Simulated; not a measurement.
**PbSe: stiffness from a series of strains**

```
CELL_PARAMETERS angstrom
0.00000 3.06215 3.06215
3.06215 0.00000 3.06215
3.06215 3.06215 0.00000
ATOMIC_POSITIONS crystal
Pb 0.00000 0.00000 0.00000
Se 0.50000 0.50000 0.50000
```

Atoms are numbered in the order listed.

The cell is COD entry 9008695, as deposited and not checked against the literature; nothing was relaxed.

No spin–orbit coupling, which matters for the heavy atoms here.

Method: DFT, PBEsol, all-electron LAPW, scalar-relativistic.

Numerical set-up: a Γ-centred 9×9×9 k mesh, Fermi–Dirac smearing of 0.01 eV, basis error target 0.25 meV/atom, no spin polarisation.

The strain is applied along the Cartesian axes of the cell as listed (the other components stay zero). Fractional coordinates are held (clamped ions).

σ is the change of stress from the unstrained cell, whose pressure is -0.58 GPa (positive in compression); in σ tension is positive, so slopes are stress–strain coefficients at that pressure.

Only quantities that a quadratic follows smoothly over the whole series are listed; rougher ones are left out.

| εxx = εyy | σzz (GPa) | σxx (GPa) |
| --- | --- | --- |
| -0.0300 | -0.66 | -5.23 |
| -0.0200 | -0.44 | -3.25 |
| 0.0000 | 0.00 | 0.00 |
| 0.0100 | 0.22 | 1.32 |
| 0.0200 | 0.43 | 2.47 |
| 0.0300 | 0.65 | 3.46 |

(1) Fit the series and read off the stiffness at zero strain.

(2) One run, at εxx = εyy = -0.0100, is withheld. Predict its row.

Results:

(1) Least-squares fits y = p0 + p1 x + p2 x² to the rows give σzz (GPa): p1 = 21.8, p2 = -6.3; σxx (GPa): p1 = 144, p2 = -970. So 2 C12 = 22 GPa and C11 + C12 = 144 GPa.

(2) The fits give -0.22, -1.55; the run gave -0.22, -1.52.

Run times: 7 timed runs behind this (inputs of 2 atoms) took 32 to 39 s of wall time each (median 38 s), on one thread of Arm Neoverse V1 or Arm Neoverse V2. Launch command: `dft run input.yaml --threads 1 --pin off --max-ram 3072MiB --backend cpu --events-out ev --progress --plain --runs-dir out`. The hosts were shared with other jobs. The program was a development build.
